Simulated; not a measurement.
## TiO2 on a mismatched substrate

Level of theory: DFT r2SCAN, scalar-relativistic, plane waves, PAW. Settings: 500 eV cutoff, 6×6×4 k-mesh, Gaussian smearing of 0.02 eV, no spin polarisation.

Starting point, cell and atoms relaxed:

```
CELL_PARAMETERS angstrom
3.77771 0.00000 0.00000
0.00000 3.77771 0.00000
0.00000 0.00000 9.58403
ATOMIC_POSITIONS crystal
Ti 0.00000 0.50000 0.75000
Ti 0.50000 0.50000 0.00000
Ti 0.50000 0.00000 0.25000
Ti 0.00000 0.00000 0.50000
O 0.00000 0.50000 0.95725
O 0.50000 0.50000 0.79275
O 0.50000 0.00000 0.04275
O 0.00000 0.00000 0.70725
O 0.50000 0.00000 0.45725
O 0.00000 0.00000 0.29275
O 0.00000 0.50000 0.54275
O 0.50000 0.50000 0.20725
```

The a-b plane is strained alike in both directions, as on a substrate, while c and the atoms relax within the symmetry that the strain leaves. Stress is positive in compression; energies are free energies at the smearing used, per atom.

| strain (%) | c (Å) | σ in plane (GPa) | ΔE (meV/atom) |
| --- | --- | --- | --- |
| -3.0 | 10.0524 | 8.68 | 18.98 |
| -2.0 | 9.8873 | 5.85 | 8.48 |
| -1.0 | 9.7307 | 2.97 | 2.14 |
| +0.0 | 9.5840 | 0.02 | 0.00 |
| +1.0 | 9.4513 | -3.02 | 2.14 |
| +2.0 | 9.3318 | -6.08 | 8.57 |
| +3.0 | 9.2261 | -9.09 | 19.28 |

Question: Get the biaxial modulus twice, from the stresses and from the energies of the innermost pair.

Answer: From stress: M = −Δσ/Δε = (2.97 − (-3.02)) / 0.020 = 299 GPa. Two in-plane directions each store σε/2, so the energy density is Mε²: M = (mean ΔE)/(V ε²) = 2.14 meV / (11.398 Å³ × 0.010²) × 0.16022 GPa Å³/meV = 300 GPa. The two agree.

Question: How well does Mε², with M from the stresses, predict the outermost points?

Answer: 19.2 meV predicted against 19.0 computed at -3.0 %; 19.2 meV predicted against 19.3 computed at +3.0 %. The departures hold terms beyond second order and the noise of the energies.

Question: How does c respond, and up to what thickness can a film with 1 % or 2 % misfit stay coherent on a thick substrate?

Answer: c answers with ε_c = −1.46 ε. In an isotropic solid that ratio is 2ν/(1 − ν), so ν = r/(2 + r) = 0.42. A film of thickness h stores Mε²h per area, 29.9 mJ/m² per nm at 1 %. The Matthews–Blakeslee balance for pure edge misfit dislocations, h = b/(8πf(1 + ν)) × (ln(h/b) + 1), with b taken as the in-plane vector a = 3.78 Å, solved by iteration, gives 3.4 nm at f = 1 % and 1.1 nm at 2 %. This is an isotropic estimate in which the moduli cancel; the real Burgers vector, glide system, anisotropy and slow kinetics can shift it by a factor of a few, mostly upward.

The anatase cell gives up much of its in-plane strain through c, but less than constant volume would require. In a tetragonal crystal this response is set by 2C13/C33, so the large ratio points to a compliant c axis, and the 0.42 is an effective parameter rather than anatase's Poisson ratio. The likely origin is the open framework of edge-sharing octahedra, where bent Ti–O–Ti links can fold or flatten at less cost than stretching Ti–O bonds.

The same hinge probably explains why the film is slightly stiffer in tension than in compression, 9.09 against 8.68 GPa at the outermost strains, the reverse of ordinary bond anharmonicity. Tension straightens the links and loads the bonds more directly, while compression folds them further. The steady weakening of the c response from the compressive to the tensile end fits this picture.

At 2 % misfit the critical thickness is little more than one c repeat, where continuum dislocation theory loses its footing, so that value supports only the conclusion that coherence is limited to ultrathin films.

Timing: 14 of the runs behind this (inputs of 12 atoms) needed 33 s to 3.2 min of wall time each (median 1.8 min), on one thread of AMD EPYC 7R43 (Zen 3) or Arm Neoverse V2. For example: r2SCAN single point, 33 s; r2SCAN cell relaxation (6 runs), 2.6 to 3.2 min each. Launch command: `dft run input.yaml --threads 1 --pin off --max-ram 2560MiB --backend cpu --events-out ev --progress --plain --runs-dir out`. This isn't a like-for-like benchmark. The hosts were shared, so the times are rough. The program was a development build.
